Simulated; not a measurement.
Crystal: TiAu.

```
Au Ti
1.0
     2.98648    0.00000    0.00000
    -1.49324    2.58636    0.00000
     0.00000    0.00000    4.55402
Au Ti
1 1
Direct
  0.33333 0.66667 0.50000
  0.00000 0.00000 0.00000
```

Measurements of this composition are mostly on another form, of space group No. 51.

Base run:

| Property | Result |
| --- | --- |
| Program | unnamed code |
| Functional | PBEsol |
| Potentials or basis | built-in PAW |
| Cutoff | 420 eV |
| Density cutoff | 1680 eV |
| k mesh | 10 × 10 × 6 |
| Occupations | fermi-dirac, width 0.05 eV |
| Spin | spin-orbit coupling, no magnetisation |

Its results: band gap on the k mesh none (metal or under the smearing width); pressure -8.1 GPa.

Q: The run is repeated on the same cell with these changes: spin from spin-orbit coupling, no magnetisation to no spin polarisation; potential files from those of the base run to others of the same set. What comes out?

A: Band gap on the k mesh none (metal or under the smearing width); pressure -7.3 GPa.

Caveats: the PAW data sets come from PBE, with cores solved anew for the run's functional, which leaves a small shift of forces and pressure.

Not every run made on this cell is shown here.

Wall-clock times with 2 atoms in the input: PBEsol band structure, 7 s; PBEsol band structure with spin-orbit coupling, 26 s. They ran on 2 threads of AMD EPYC 7R43 (Zen 3). The times give a sense of scale, and aren't a controlled comparison. The hosts were shared with other jobs. The program was a development build.
